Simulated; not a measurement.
# Ionic part of the dielectric constant of RbCl at 5 GPa, mode by mode

Theory: DFT PBE, scalar-relativistic, plane waves, PAW. Cutoff 420 eV, 6×6×6 k-points (Γ-centred), fixed occupations. No spin polarisation. Phonons by linear response, acoustic sum rule imposed.

It takes space group Pm-3m (No. 221, cubic). Conventional cell: a = 3.757 Å, b = 3.757 Å, c = 3.757 Å, α = 90.00°, β = 90.00°, γ = 90.00°. Rb (site symmetry m-3m) is surrounded by 8 Cl at 3.25 Å. Around Cl (site symmetry m-3m) lie 8 Rb at 3.25 Å.

Other phases may be more stable at this pressure.

The primitive cell has V = 53.02 Å³ and ε∞,zz = 2.854. Each polar mode adds Δε = (4.92064×10⁷/V)·S/ν² along z, with S its oscillator strength in e²/amu, ν in cm⁻¹ and V in Å³.

**Question.** From these modes, find each Δε and ε0,zz.
```tsv
ν (cm⁻¹)	S_zz (e²/amu)
141.5	0.06109
```

**Answer.**
```tsv
ν (cm⁻¹)	Δε
141.5	2.83
```

The sum is 2.831, so ε0,zz = 5.68; the run's tensor has 5.68.

**Question.** Where do the longitudinal modes lie for a wave vector along z?

**Answer.** At 200 cm⁻¹. The Lyddane–Sachs–Teller product Π(ν_LO/ν_TO)² = 1.99 matches ε0/ε∞ = 1.99.

This CsCl-type form isn't the usual stable structure of the compound at low pressure.

The PBE phonon run behind this needed 15 s of wall time on one thread (processor not recorded). The program was a development build.
